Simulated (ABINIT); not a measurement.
B2W:

```
W B
1.0
     3.02000    0.00000    0.00000
    -1.51000    2.61540    0.00000
     0.00000    0.00000    3.05000
W B
1 2
Cartesian
  0.0000 0.0000 0.0000
  1.5100 0.8718 1.5250
  0.0000 1.7436 1.5250
```

Base run:

| Item | Value |
| --- | --- |
| Program | ABINIT 10.8.3 (patched build) |
| Functional | LDA |
| Potentials or basis | PseudoDojo NC SR LDA v0.4.1 standard |
| Cutoff | 1034 eV |
| k mesh | 8 × 8 × 7 |
| Occupations | fermi-dirac, width 0.05 eV |
| Spin | no spin polarisation |

Its results: band gap on the k mesh none (metal or under the smearing width); pressure 21.8 GPa.

The run is repeated on the same cell with these changes: cutoff from 1034 eV to 816 eV. What comes out?

Band gap on the k mesh none (metal or under the smearing width); pressure 20.9 GPa.

Caveats: so large a pressure means that the cell lies far from this level's equilibrium, or that cutoff or potentials fall short.

Not every run made on this cell is shown here.

Time and hardware: of two timed runs behind this (LDA single point; inputs of 3 atoms), the shorter took 5.1 s of wall time and the longer 8 s, on 4 MPI ranks of AMD EPYC 9R45 (Zen 5) or Arm Neoverse V2. Launch command: `mpirun --bind-to none -np 4 abinit run.abi > log 2>&1`. The hosts were shared with other jobs.
